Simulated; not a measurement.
ZrO2:

```
CELL_PARAMETERS angstrom
7.66609 0.00000 0.00000
0.00000 3.44779 0.00000
0.00000 0.00000 5.42584
ATOMIC_POSITIONS crystal
Zr 0.16957 0.75000 0.85605
Zr 0.66957 0.75000 0.64395
Zr 0.33043 0.25000 0.35605
Zr 0.83043 0.25000 0.14395
O 0.89002 0.75000 0.89155
O 0.64336 0.25000 0.86905
O 0.14336 0.25000 0.63095
O 0.39002 0.75000 0.60845
O 0.60998 0.25000 0.39155
O 0.85664 0.75000 0.36905
O 0.35664 0.75000 0.13095
O 0.10998 0.25000 0.10845
```

Measurements of this composition are mostly on another form, of space group No. 14.

Base run:

* Program: an electronic-structure code
* Functional: PBE
* Potentials or basis: built-in PAW
* Cutoff: 300 eV
* Density cutoff: 1200 eV
* k mesh: 4 × 8 × 5
* Occupations: fermi-dirac, width 0.05 eV
* Spin: no spin polarisation

Its results: band gap on the k mesh 4.13 eV, indirect (least direct gap 4.35 eV); pressure 3.7 GPa; largest force 0.096 eV/Å.

Q: The run is repeated on the same cell with these changes: cutoff from 300 eV to 420 eV (not typed: the program's choice for these potentials); k mesh from 4 × 8 × 5 to 2 × 3 × 2. What comes out?

A: Band gap on the k mesh 4.18 eV, indirect (least direct gap 4.35 eV); pressure 3.3 GPa; largest force 0.064 eV/Å.

Caveats: some runs use coarse meshes; odd divisions of the mesh miss points on the zone boundary, where band edges often lie, so the gap on the mesh can be too wide; the pressure holds a Pulay correction of +25.9 GPa for the finite cutoff (some runs); the cutoff lies under the one recommended for these potentials (some runs).

A k mesh can miss the band edges.

Of two timed runs behind this (PBE single point; inputs of 12 atoms), the shorter took 1.4 s of wall time and the longer 4.2 s, on 4 threads of Arm Neoverse V1. Launch command: `dft run input.yaml --threads 4 --pin off --max-ram 11264MiB --backend cpu --events-out ev --progress --plain --runs-dir out`. The hosts were shared, so the times are rough. The program was a development build.
